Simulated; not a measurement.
Mg₂SnO₄ from a database structure, 14 atoms and 116 valence electrons in a cell of about 157 Å³, was run 8 times, each time on 1 × NVIDIA H100 80GB HBM3 with 2 threads of AMD EPYC 7R13 Processor (Zen 3), on a shared host.

```csv
run,k mesh,irreducible k,cutoff (eV),plane waves,bands,SCF iterations,wall time,peak host memory (GiB)
"relaxation, PBE",6×6×6,16,420,3143,72,26,?,?
"relaxation, r2SCAN",6×6×6,16,500,4015,72,27,15 s,1.3
"bands, PBE",6×6×6,16,420,3119,65,6,?,?
"single point, r2SCAN",6×6×6,16,500,4015,65,7,?,?
"single point, HSE06",4×4×4,8,420,3119,65,14,66 s,3.2
"single point, PBE+SOC",6×6×6,16,420,3119,130,9,?,?
"field response, r2SCAN",4×4×4,13,500,4015,72,14,84 s,3.7
"single point, PBE0",4×4×4,8,420,3119,65,17,110 s,3.2
```

Q: What time and memory did the runs marked ? need?

A:
```tsv
run	wall time	peak host memory (GiB)
bands, PBE	6.5 s	1.3
relaxation, PBE	8.7 s	1.3
single point, PBE+SOC	9 s	1.4
single point, r2SCAN	12 s	1.5
```

Only the levels marked +SOC include spin-orbit coupling.
